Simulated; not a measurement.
## Relaxing cerium (fcc)

All numbers below come from DFT, r2SCAN, plane waves (500 eV) with PAW, scalar-relativistic. The PAW files were generated under PBE, with cores re-solved for the functional.

k-point mesh 9×9×6, Fermi-Dirac smearing 0.05 eV, starting moments 1.00, -1.00 μB. Cell and atoms relax.

Starting structure:

```yaml
crystal:
  lattice:
    - [3.6495195191, 0.0, 0.0]
    - [0.0, 3.6495195191, 0.0]
    - [0.0, 0.0, 5.1612]
  atoms:
    - { symbol: Ce, position: [0.0, 0.0, 0.0], spin: 1.0 }
    - { symbol: Ce, position: [0.5, 0.5, 0.5], spin: -1.0 }
hamiltonian:
  xc: r2scan
  pseudopotentials:
    kind: paw
    paw:
      Ce: "pseudopotentials/Ce.paw"
basis:
  ecutwfc: 500
  fft_grid_basis: typed
kpoints:
  mp_grid: { grid: [9, 9, 6], shift: [0, 0, 0] }
magnetization:
  spin_polarized: true
scf:
  occupations: { method: fermi_dirac, width: 0.05 }
relax:
  max_steps: 60
  f_tol: 0.01
  cell: {}
```

Task: The pressure at the start is -2.4 GPa. By how much does the volume change?

Result: From 34.37 to 25.30 Å³ per atom, -26.4 %. The final cell has a = 4.660 Å.

Task: How much energy does the relaxation gain?

Result: 122.5 meV per atom.

Task: Which magnetic state does it end in?

Result: non-magnetic.

Semilocal functionals give the collapsed, α-like volume of cerium.

Open f shells have many self-consistent states, so the state found may not be the lowest.

Timing: the r2SCAN relaxation behind this (2 atoms in its input) needed 4.2 min of wall time on 4 threads (processor not recorded). The program was a development build.
